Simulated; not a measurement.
# WN2: properties at the relaxed cell, part 2 of 2

The task, for WN2: relax it again with other functionals.

DFT PBE, scalar-relativistic, plane waves, PAW. Earlier steps stand in the parts before. Steps at another level of theory say so in their titles or inputs.

## (3) The cell under PBE+D3(BJ)

Input file input.yaml:

```yaml
crystal:
  lattice:
    - [2.931002378, 0.0, 0.0]
    - [-1.465501189, 2.5383225179, 0.0]
    - [0.0, 0.0, 7.7860785287]
  atoms:
    - { symbol: W, position: [0.3333333333, 0.6666666667, 0.75] }
    - { symbol: W, position: [0.6666666667, 0.3333333333, 0.25] }
    - { symbol: "N", position: [0.0, 0.0, 0.9096526722] }
    - { symbol: "N", position: [0.0, 0.0, 0.0903473278] }
    - { symbol: "N", position: [0.0, 0.0, 0.4096526722] }
    - { symbol: "N", position: [0.0, 0.0, 0.5903473278] }
basis:
  ecutwfc: 420
kpoints:
  mp_grid: { grid: [12, 12, 4] }
hamiltonian:
  xc: pbe
  dispersion: d3bj
scf:
  occupations: { method: gaussian, width: 0.02 }
output:
  forces: true
  stress: true
  eigenvalues: true
relax:
  adjacent_minimum: "off"
  f_tol: 0.005
  max_steps: 50
  cell: { stress_tol: 0.05 }
```

On the command line:

```sh
> dft run input.yaml --threads 1 --pin off --max-ram 2560MiB --backend cpu --events-out ev --progress --plain --runs-dir out
```

The program printed:

```text
Warning: RAYON_NUM_THREADS=1 ignored (pool sized by the plan → 1); use --threads N
Engine: dft, x86_64-unknown-linux-gnu
Pseudopotentials: kind: paw
Pseudopotential: W, paw, valence charge 14, recommended cutoff 420 eV (normal), W.paw
Pseudopotential: N, paw, valence charge 5, recommended cutoff 420 eV (normal), N.paw
Functional definition: PBE
  parameter kappa = 0.804
  parameter beta = 0.06672455060314922
  exchange = pbe_x(kappa = kappa, mu = beta*pi^2/3)
  correlation = pbe_c(beta = beta)
Crystal: 6 atoms, lattice volume = 57.927 Å³
Basis set: ecut = 420 eV, 1119 PW (Γ), exchange–correlation on 40×40×108 points (8 copies of the dense FFT grid, shifted against one another)
Bands: 30, of which v1, the nominal top of the filled ones, is band 24 counted from 1 (23 counted from 0)
Symmetry: 24 space group operations
Space group: P63/mmc (ITA 194), of the structure as read, at distance tolerance 3.9e-5 Å
k-points: 57 of 576
Non-local potential: W, projectors of the file, l = 0: 3, l = 1: 2, l = 2: 2, l = 3: 1
Non-local potential: N, projectors of the file, l = 0: 2, l = 1: 2, l = 2: 1
PAW form: soft (Blöchl's): semilocal exchange-correlation on the pseudo side does not see the compensation charge
PAW one-centre angular grid: W, 590 points (default); XC on 64 Gauss nodes
PAW one-centre angular grid: N, 110 points (default); XC on 64 Gauss nodes
Initial density: superposition of atomic densities (neutral atoms: chi_scale 0, normalization atom), corrected by the library's trained network
Initial wavefunctions: pseudopotential atomic-orbital guess
Functional: x = pbe(κ = 0.804, μ = 0.2195149727645171), c = pbe(β = 0.06672455060314922)
SCF iter   1: F=—  HF=-22309.243331 eV  |F-HF|=—  |Δ(HF+E_count)|=         —  Δρ=1.21e-2  dr2=5.95e-2  ethr=1.77e-3  ⟨swp⟩=6.1  Hψ=7606  notcnv=0
preconditioner: auto → Resta (q_TF=auto, 2.644 Å⁻¹)  ε∞=7.1  [insulator: Δε(μ)=1.261 eV  Ē_g=11.156 eV  σ=0.020 eV  W_gap=1.00  n_scr=24 (ndim 8)  ℏωp=27.6 eV  f_vac=0.000  D(μ)=0.00/eV (n_scr^D=0)  ε∞_Penn≈7.1]
SCF iter   2: F=—  HF=-22309.240791 eV  |F-HF|=—  |Δ(HF+E_count)|=   2.54e-3  Δρ=6.45e-3  dr2=1.75e-2  ethr=1.24e-4  ⟨swp⟩=1.8  Hψ=2277  notcnv=0  defer=83
SCF iter   3: F=—  HF=-22309.239801 eV  |F-HF|=—  |Δ(HF+E_count)|=   9.90e-4  Δρ=8.31e-4  dr2=3.96e-4  ethr=3.64e-5  ⟨swp⟩=2.0  Hψ=2333  notcnv=0  defer=92
SCF iter   4: F=—  HF=-22309.239864 eV  |F-HF|=—  |Δ(HF+E_count)|=   6.30e-5  Δρ=2.26e-4  dr2=2.75e-5  ethr=8.26e-7  ⟨swp⟩=2.1  Hψ=2479  notcnv=0  defer=92
SCF iter   5: F=—  HF=-22309.239854 eV  |F-HF|=—  |Δ(HF+E_count)|=   1.02e-5  Δρ=4.67e-5  dr2=9.93e-7  ethr=5.74e-8  ⟨swp⟩=2.0  Hψ=2530  notcnv=0  defer=92
SCF iter   6: F=-22309.239855 eV  HF=-22309.239855 eV  |F-HF|=1.75e-8  |Δ(HF+E_count)|=   1.24e-6  Δρ=7.15e-6  dr2=1.84e-8  ethr=2.08e-10  ⟨swp⟩=10.3  Hψ=8249  notcnv=0
SCF 1 converged in 6 iterations: F = -22309.239855 eV  dr2 = 1.84e-8
relax step   1: F+E_penalty+E_count = -22309.23985511 eV  Δ(F+E_penalty+E_count) = +0.000e0 eV  max|allowed force component| = 5.354e-3 eV/Å  Δτ_max = 0.0000 Å  P = -5.731 GPa  Ω = 57.927 Å³  (6 SCF iters, dr2 threshold 1.00e-7 eV, accepted)
Crystal: 6 atoms, lattice volume = 56.599 Å³
Basis set: ecut = 420 eV, 1107 PW (Γ), exchange–correlation on 40×40×108 points (8 copies of the dense FFT grid, shifted against one another)
Initial density: handed on by an earlier stage of this run
Initial wavefunctions: those handed on with the density
iter 1 solved again at ethr=1.14e-5 eV; its pass at ethr=3.10e-3 eV (dr2=5.45e-3 eV) is discarded
SCF iter   1: F=—  HF=-22309.256968 eV  |F-HF|=—  |Δ(HF+E_count)|=         —  Δρ=3.32e-3  dr2=6.40e-3  ethr=1.14e-5  ⟨swp⟩=2.2  Hψ=10458  notcnv=0
preconditioner: auto → Resta (q_TF=auto, 2.654 Å⁻¹)  ε∞=7.0  [insulator: Δε(μ)=1.246 eV  Ē_g=11.411 eV  σ=0.020 eV  W_gap=1.00  n_scr=24 (ndim 8)  ℏωp=27.9 eV  f_vac=0.000  D(μ)=0.00/eV (n_scr^D=0)  ε∞_Penn≈7.0]
SCF iter   2: F=—  HF=-22309.255536 eV  |F-HF|=—  |Δ(HF+E_count)|=   1.43e-3  Δρ=1.67e-3  dr2=2.11e-3  ethr=1.14e-5  ⟨swp⟩=2.4  Hψ=2556  notcnv=0
SCF iter   3: F=—  HF=-22309.255014 eV  |F-HF|=—  |Δ(HF+E_count)|=   5.21e-4  Δρ=3.53e-4  dr2=1.01e-4  ethr=4.39e-6  ⟨swp⟩=2.0  Hψ=2507  notcnv=0
SCF iter   4: F=—  HF=-22309.254979 eV  |F-HF|=—  |Δ(HF+E_count)|=   3.53e-5  Δρ=8.69e-5  dr2=3.34e-6  ethr=2.11e-7  ⟨swp⟩=2.0  Hψ=2569  notcnv=0
iter 5 did not close the SCF: its close was put off for the readings that it lacked (scf_convergence_deferred on its scf_iter line)
SCF iter   5: F=-22309.254983 eV  HF=-22309.254983 eV  |F-HF|=1.36e-7  |Δ(HF+E_count)|=   4.00e-6  Δρ=1.40e-5  dr2=5.80e-8  ethr=6.96e-9  ⟨swp⟩=2.0  Hψ=2600  notcnv=0
SCF iter   6: F=-22309.254983 eV  HF=-22309.254983 eV  |F-HF|=1.40e-9  |Δ(HF+E_count)|=   1.62e-7  Δρ=1.54e-6  dr2=7.14e-10  ethr=1.21e-10  ⟨swp⟩=2.5  Hψ=6370  notcnv=0
the search or the solves at the SCF's close seem to have found levels that the self-consistency loop had missed (the run counts 1). By its estimate they hold under 1e-12 electrons; where the run keeps them, the occupations were computed again with them
SCF 2 converged in 6 iterations: F = -22309.254983 eV  dr2 = 7.14e-10
relax step   2: F+E_penalty+E_count = -22309.25498306 eV  Δ(F+E_penalty+E_count) = -1.513e-2 eV  max|allowed force component| = 1.057e-1 eV/Å  Δτ_max = 0.0031 Å  P = +1.767 GPa  Ω = 56.599 Å³  energy of the carried Pulay correction = +5.626e-3 eV  (6 SCF iters, dr2 threshold 6.00e-7 eV, accepted)
Crystal: 6 atoms, lattice volume = 57.002 Å³
Basis set: ecut = 420 eV, 1117 PW (Γ), exchange–correlation on 40×40×108 points (8 copies of the dense FFT grid, shifted against one another)
iter 1 solved again at ethr=1.60e-6 eV; its pass at ethr=3.10e-3 eV (dr2=7.70e-4 eV) is discarded
SCF iter   1: F=—  HF=-22309.261371 eV  |F-HF|=—  |Δ(HF+E_count)|=         —  Δρ=1.27e-3  dr2=7.13e-4  ethr=1.60e-6  ⟨swp⟩=2.9  Hψ=10457  notcnv=0
preconditioner: auto → Resta (q_TF=auto, 2.651 Å⁻¹)  ε∞=7.0  [insulator: Δε(μ)=1.291 eV  Ē_g=11.370 eV  σ=0.020 eV  W_gap=1.00  n_scr=24 (ndim 8)  ℏωp=27.8 eV  f_vac=0.000  D(μ)=0.00/eV (n_scr^D=0)  ε∞_Penn≈7.0]
SCF iter   2: F=—  HF=-22309.261274 eV  |F-HF|=—  |Δ(HF+E_count)|=   9.62e-5  Δρ=7.11e-4  dr2=2.61e-4  ethr=1.49e-6  ⟨swp⟩=1.0  Hψ=1710  notcnv=0
SCF iter   3: F=—  HF=-22309.261190 eV  |F-HF|=—  |Δ(HF+E_count)|=   8.48e-5  Δρ=9.39e-5  dr2=5.12e-6  ethr=5.43e-7  ⟨swp⟩=2.1  Hψ=2371  notcnv=0
iter 4 did not close the SCF: its close was put off for the readings that it lacked (scf_convergence_deferred on its scf_iter line)
SCF iter   4: F=-22309.261192 eV  HF=-22309.261192 eV  |F-HF|=1.93e-7  |Δ(HF+E_count)|=   2.15e-6  Δρ=2.16e-5  dr2=2.28e-7  ethr=1.07e-8  ⟨swp⟩=2.1  Hψ=2556  notcnv=0
iter 5 did not close the SCF: its close was put off for the readings that it lacked (scf_convergence_deferred on its scf_iter line)
SCF iter   5: F=-22309.261192 eV  HF=-22309.261192 eV  |F-HF|=8.68e-9  |Δ(HF+E_count)|=   2.48e-7  Δρ=3.87e-6  dr2=5.28e-9  ethr=4.76e-10  ⟨swp⟩=2.0  Hψ=2633  notcnv=0
SCF iter   6: F=-22309.261192 eV  HF=-22309.261192 eV  |F-HF|=1.75e-10  |Δ(HF+E_count)|=   1.06e-8  Δρ=5.94e-7  dr2=1.57e-10  ethr=1.10e-11  ⟨swp⟩=1.7  Hψ=4988  notcnv=0
SCF 3 converged in 6 iterations: F = -22309.261192 eV  dr2 = 1.57e-10
relax step   3: F+E_penalty+E_count = -22309.26119192 eV  Δ(F+E_penalty+E_count) = -6.209e-3 eV  max|allowed force component| = 6.659e-2 eV/Å  Δτ_max = 0.0021 Å  P = -0.148 GPa  Ω = 57.002 Å³  energy of the carried Pulay correction = +3.906e-3 eV  (6 SCF iters, dr2 threshold 6.00e-7 eV, accepted)
[... 13 lines left out ...]
relax step   4: F+E_penalty+E_count = -22309.26132896 eV  Δ(F+E_penalty+E_count) = -1.370e-4 eV  max|allowed force component| = 4.803e-2 eV/Å  Δτ_max = 0.0003 Å  P = -0.065 GPa  Ω = 56.988 Å³  energy of the carried Pulay correction = +3.964e-3 eV  (6 SCF iters, dr2 threshold 4.10e-7 eV, accepted)
[... 12 lines left out ...]
relax step   5: F+E_penalty+E_count = -22309.26146681 eV  Δ(F+E_penalty+E_count) = -1.378e-4 eV  max|allowed force component| = 3.068e-4 eV/Å  Δτ_max = 0.0007 Å  P = +0.009 GPa  Ω = 56.973 Å³  energy of the carried Pulay correction = +4.027e-3 eV  (6 SCF iters, dr2 threshold 1.44e-7 eV, accepted)
[... 10 lines left out ...]
relax step   6: F+E_penalty+E_count = -22309.25745277 eV  Δ(F+E_penalty+E_count) = +4.014e-3 eV  max|allowed force component| = 1.222e-4 eV/Å  Δτ_max = 0.0000 Å  P = -0.094 GPa  Ω = 56.973 Å³  stress off target by 2.04e-1 GPa  SCF on the basis re-selected at this cell (its energy is not comparable with the rows above)  (6 SCF iters)
[... 14 lines left out ...]
relax step   7: F+E_penalty+E_count = -22309.25749648 eV  Δ(F+E_penalty+E_count) = -4.371e-5 eV  max|allowed force component| = 3.369e-5 eV/Å  Δτ_max = 0.0000 Å  P = +0.000 GPa  Ω = 56.962 Å³  energy of the carried Pulay correction = +3.625e-5 eV  (6 SCF iters, dr2 threshold 1.04e-7 eV, accepted)
iter 1 solved again at ethr=1.81e-8 eV; its pass at ethr=3.10e-3 eV (dr2=8.69e-6 eV) is discarded
SCF iter   1: F=—  HF=-22309.257515 eV  |F-HF|=—  |Δ(HF+E_count)|=         —  Δρ=1.56e-6  dr2=1.99e-10  ethr=1.81e-8  ⟨swp⟩=4.0  Hψ=13103  notcnv=0
eigensolver tolerance schedule: the retry pair's looser diagonalisation over-reported the residual by 43546.30 of it (diagonalisation noise at 0.34 of the residual, at the tolerance the schedule requests for it); recorded, not acted on — ethr = c·dr2/N_el stays at c = 1.0e-1
SCF iter   2: F=—  HF=-22309.257474 eV  |F-HF|=—  |Δ(HF+E_count)|=   4.08e-5  Δρ=7.40e-7  dr2=3.76e-11  ethr=1.00e-12  ⟨swp⟩=4.0  Hψ=4523  notcnv=0
iter 3 did not close the SCF: its close was put off for the readings that it lacked (scf_convergence_deferred on its scf_iter line)
SCF iter   3: F=-22309.257474 eV  HF=-22309.257474 eV  |F-HF|=4.37e-11  |Δ(HF+E_count)|=  1.31e-10  Δρ=4.04e-7  dr2=1.20e-11  ethr=1.00e-12  ⟨swp⟩=1.0  Hψ=1710  notcnv=0
iter 4 did not close the SCF: its close was put off for the readings that it lacked (scf_convergence_deferred on its scf_iter line)
SCF iter   4: F=-22309.257474 eV  HF=-22309.257474 eV  |F-HF|=1.09e-11  |Δ(HF+E_count)|=  5.09e-11  Δρ=1.92e-8  dr2=1.02e-13  ethr=1.00e-12  ⟨swp⟩=1.0  Hψ=1710  notcnv=0
iter 5 did not close the SCF: its close was put off for the readings that it lacked (scf_convergence_deferred on its scf_iter line)
SCF iter   5: F=-22309.257474 eV  HF=-22309.257474 eV  |F-HF|=3.64e-12  |Δ(HF+E_count)|=  1.09e-11  Δρ=7.56e-9  dr2=1.83e-14  ethr=1.00e-12  ⟨swp⟩=1.0  Hψ=1710  notcnv=0
iter 6 did not close the SCF: its close was put off for the readings that it lacked (scf_convergence_deferred on its scf_iter line)
SCF iter   6: F=-22309.257474 eV  HF=-22309.257474 eV  |F-HF|=7.28e-12  |Δ(HF+E_count)|=  1.09e-11  Δρ=3.05e-9  dr2=1.72e-15  ethr=1.00e-12  ⟨swp⟩=1.0  Hψ=1710  notcnv=0
SCF iter   7: F=-22309.257474 eV  HF=-22309.257474 eV  |F-HF|=0.00e0  |Δ(HF+E_count)|=  7.28e-12  Δρ=1.20e-9  dr2=2.10e-16  ethr=1.00e-12  ⟨swp⟩=1.9  Hψ=3968  notcnv=0
SCF 8 converged in 7 iterations: F = -22309.257474 eV  dr2 = 2.10e-16
relax step   8: F+E_penalty+E_count = -22309.25747378 eV  Δ(F+E_penalty+E_count) = +2.270e-5 eV  max|allowed force component| = 3.759e-5 eV/Å  Δτ_max = 0.0000 Å  P = -0.001 GPa  Ω = 56.962 Å³  stress off target by 1.34e-3 GPa  SCF on the basis re-selected at this cell (its energy is not comparable with the rows above)  (7 SCF iters)
basis re-selected at this cell: Δ(F+E_penalty+E_count) = +2.270e-5 eV, ΔP = -0.001 GPa vs the last step (what re-selecting the basis moved, of the pressure what is left beyond the Pulay correction that the steps carried, after the strain that the cell walked since its last selection, with what the two solves' SCF thresholds leave and, on support functions, any second-order correction that the steps lacked; it is no measure of the basis error at this ecutwfc). This SCF's stress stands 1.34e-3 GPa from its target on what of the cell is left free (relax.cell.stress_tol is 5.00e-2 GPa) and its largest allowed force component is 3.76e-5 eV/Å (relax.f_tol is 5.00e-3 eV/Å): within both
SCF converged after 7 iterations
Free energy (F): -22309.257474 eV
Harris-Foulkes:  -22309.257474 eV  (|F-HF|=0.00e0)
Internal energy: -22309.257474 eV  (E = F + TS)
E sigma→0 (E₀):  -22309.257474 eV
Fermi energy:    18.345816 eV
--- Per-component energies (eV) ---
  E_band       = -166.329261
  E_kinetic    = 1433.633890
  E_local      = -2105.087241  (includes V_loc(G=0)·N_el)
  E_nonlocal   = 180.386118
  E_hartree    = 717.936988
  E_xc         = -775.294718
  E_vxc        = -784.674411  (∫ρ·V_xc dr)
  E_paw        = -17633.995556  (= ΣΔE_a)
  E_vpaw       = -326.461882  (= ΣTr[D̂ρ^β])
  E_aug_tail   = 0.000288  (compensation charges beyond the density's cutoff)
  E_ewald      = -4124.789617
  E_disp       = -2.047627  (pairwise vdW)
  E_smearing   = -0.000000  (= −TS)
  E_closure    = 0.000000  (closes the sum)
  Σ components = -22309.257474   (vs F -22309.257474, Δ=0.00e0)
--- Forces (eV/Å), atoms counted from 1 ---
  atom   1  W      0.00000000    -0.00000000     0.00000000
  atom   2  W      0.00000000     0.00000000    -0.00000000
  atom   3  N      0.00000000    -0.00000000     0.00003759
  atom   4  N     -0.00000000     0.00000000    -0.00003759
  atom   5  N     -0.00000000     0.00000000     0.00003759
  atom   6  N      0.00000000    -0.00000000    -0.00003759
  max |Σ_I F_I| component: 1.20e-16 eV/Å
--- Stress (GPa, compression-positive) ---
       -0.000087       0.000000      -0.000000
        0.000000      -0.000087      -0.000000
       -0.000000      -0.000000      -0.001342
  P = ⅓ Tr σ = -0.0005 GPa (-0.005 kbar)
--- Band table (eV; the first three rows and the last of 57) ---
  k-point 0: bands = ["-56.7955", "-56.7953", "-21.0840", "-21.0488", "-20.8171", "-20.8171", "-20.8170", "-20.8170", "-3.0510", "-2.0493", "1.9757", "5.9375", "6.5702", "11.7084", "11.7084", "12.0366", "12.7500", "12.7500", "13.5224", "13.5224", "14.5783", "15.7489", "15.7489", "16.8157", "19.2243", "19.2243", "20.7152", "20.7152", "21.4218", "21.9287"]
  k-point 1: bands = ["-56.7955", "-56.7953", "-21.0789", "-21.0540", "-20.8170", "-20.8170", "-20.8170", "-20.8170", "-2.9355", "-2.2413", "2.3722", "4.6897", "7.9327", "11.1739", "11.7924", "11.7924", "12.4316", "12.4316", "13.9768", "13.9768", "15.2279", "15.4358", "15.4358", "16.6586", "19.4641", "19.4641", "20.4879", "20.4879", "21.4747", "22.0551"]
  k-point 2: bands = ["-56.7954", "-56.7954", "-21.0665", "-21.0665", "-20.8170", "-20.8170", "-20.8170", "-20.8170", "-2.6236", "-2.6236", "3.3672", "3.3672", "9.6029", "9.6029", "12.0408", "12.0408", "12.0408", "12.0408", "14.7348", "14.7348", "14.7348", "14.7348", "16.1248", "16.1248", "19.9805", "19.9805", "19.9805", "19.9805", "21.7421", "21.7421"]
  k-point 56: bands = ["-56.7275", "-56.7275", "-21.4694", "-21.4694", "-21.3589", "-21.3589", "-20.8705", "-20.8705", "-1.5743", "-1.5743", "4.5575", "4.5575", "9.2661", "9.2661", "9.4220", "9.4220", "11.0854", "11.0854", "13.0377", "13.0377", "15.2811", "15.2811", "17.6975", "17.6975", "19.4547", "19.4547", "20.8716", "20.8716", "23.4662", "23.4662"]
--- Relaxed structure (6 steps of the walk, 6 accepted, 2 SCFs on fresh bases) ---
  F+E_penalty+E_count = -22309.25747378 eV   max|allowed force component| = 3.759e-5 eV/Å   (the final SCF, on the basis selected at the relaxed cell)
  cell:  # Å, volume = 56.9623 Å³
    - [2.9106135632351804, 0.0, 0.0]
    - [-1.4553067816175902, 2.520665286361211, 0.0]
    - [0.0, 0.0, 7.764041254189927]
  atoms:
    - { symbol: W, position: [0.3333333333333333, 0.6666666666666667, 0.75] }
    - { symbol: W, position: [0.6666666666666666, 0.3333333333333333, 0.25] }
    - { symbol: N, position: [3.040195051200077e-33, 5.678835604501762e-33, 0.9099013064679832] }
    - { symbol: N, position: [-3.897100985681279e-33, -6.355906769799227e-33, 0.09009869353201676] }
    - { symbol: N, position: [-3.099336686147575e-33, -6.381198144067147e-33, 0.4099013064679833] }
    - { symbol: N, position: [3.2047490335819146e-33, 5.6574960074632035e-33, 0.5900986935320167] }
```

Wall time 53 s (1 thread of Intel Xeon at 2.70GHz, shared host); peak memory 0.41 GiB.

Step by step:

```csv
step,energy from step 1 (eV/cell),largest force component (eV/Å),pressure (GPa),volume (Å³)
1,0.0000,0.0054,-5.73,57.93
2,-0.0151,0.1057,1.77,56.60
3,-0.0213,0.0666,-0.15,57.00
4,-0.0215,0.0480,-0.07,56.99
5,-0.0216,0.0003,0.01,56.97
6,-0.0176,0.0001,-0.09,56.97
7,-0.0176,0.0000,0.00,56.96
8,-0.0176,0.0000,0.00,56.96
```

Step 1 is the start. Steps 6, 8 each repeat the geometry before them on a plane-wave basis chosen anew, so the energy can jump there without any move.

|  | before | after | change |
| --- | --- | --- | --- |
| a (Å) | 2.931 | 2.911 | -0.7 % |
| b (Å) | 2.931 | 2.911 | -0.7 % |
| c (Å) | 7.786 | 7.764 | -0.3 % |
| volume (Å³/atom) | 9.65 | 9.49 | -1.7 % |
| shortest distance (Å) | 1.407 | 1.399 | -0.6 % |
| space group (0.01 Å) | P6_3/mmc | P6_3/mmc | same |

Forces and stress were held to the start's 24 operations: a distortion of lower symmetry was not tested.

## (4) One structure, several functionals

Lengths are those of the vectors of the cell that was run.

```tsv
functional	a (Å)	b (Å)	c (Å)	volume (Å³/atom)	against the listed cell	gap on the mesh (eV)
PBE	2.931	2.931	7.786	9.65	+0.9 %	1.27
LDA	2.883	2.883	7.696	9.24	-3.5 %	1.42
PBE+D3(BJ)	2.911	2.911	7.764	9.49	-0.8 %	1.30
```

## (5) Conclusions

What follows sums up all 2 parts.

The volumes rise in the order LDA, PBE+D3(BJ), PBE, over 4.5 %. Spin-orbit coupling is left out, which matters for the bands of W.
